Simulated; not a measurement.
How the vibrations of BN change with volume

The calculation used an electronic-structure code, DFT PBE+D3(BJ), scalar-relativistic, plane waves, PAW. Settings: 420 eV plane-wave cutoff, Γ-centred 12×12×12 mesh, fixed occupations. No spin polarisation. Phonons by linear response, acoustic sum rule imposed.

Relaxed structure:
```
B N
1.0
     1.25306    0.72345    3.29392
    -1.25306    0.72345    3.29392
     0.00000   -1.44690    3.29392
B N
1 1
Cartesian
  0.0000 0.0000 9.8788
  0.0000 0.0000 3.2880
```

Cells at 0.98 and 1.02 times the equilibrium volume were relaxed in shape and atoms as far as symmetry leaves them free; γ = −d ln ν / d ln V, modes matched by rank.

Question: Give the optical frequencies at Γ without the LO field (cm⁻¹) at the three volumes and the mode Grüneisen parameters.

Answer:
```json
{"0.98 V": "744", "V": "748", "1.02 V": "751", "γ": "-0.25", "degeneracy": "1"}
{"0.98 V": "1359", "V": "1356", "1.02 V": "1353", "γ": "0.12", "degeneracy": "2"}
```

Question: What pressures hold the two strained cells, and what bulk modulus follows?

Answer: 0.61 GPa at 0.98 V and -0.50 GPa at 1.02 V, so B = −dP/d ln V ≈ 28 GPa.

Question: How does the gap respond?

Answer: It is 4.19, 4.24 and 4.27 eV at 0.98, 1 and 1.02 V: dE_g/d ln V = 1.9 eV.

Question: And the dielectric constants (a third of the trace)?

Answer: ε∞: 4.17, 4.10, 4.03; ε0: 5.5, 5.4, 5.3, in order of rising volume.

This form isn't the usual stable structure of the compound.

Wall-clock times, where recorded: PBE+D3(BJ) cell relaxation (2 atoms), 9.8 s; PBE+D3(BJ) fixed-volume relaxation (2 runs, 2 atoms), 23 s each; PBE+D3(BJ) phonon run (3 runs), 40 to 49 s each. They ran on one thread of Arm Neoverse V2. This isn't a like-for-like benchmark. The hosts were shared with other jobs. The program was a development build.
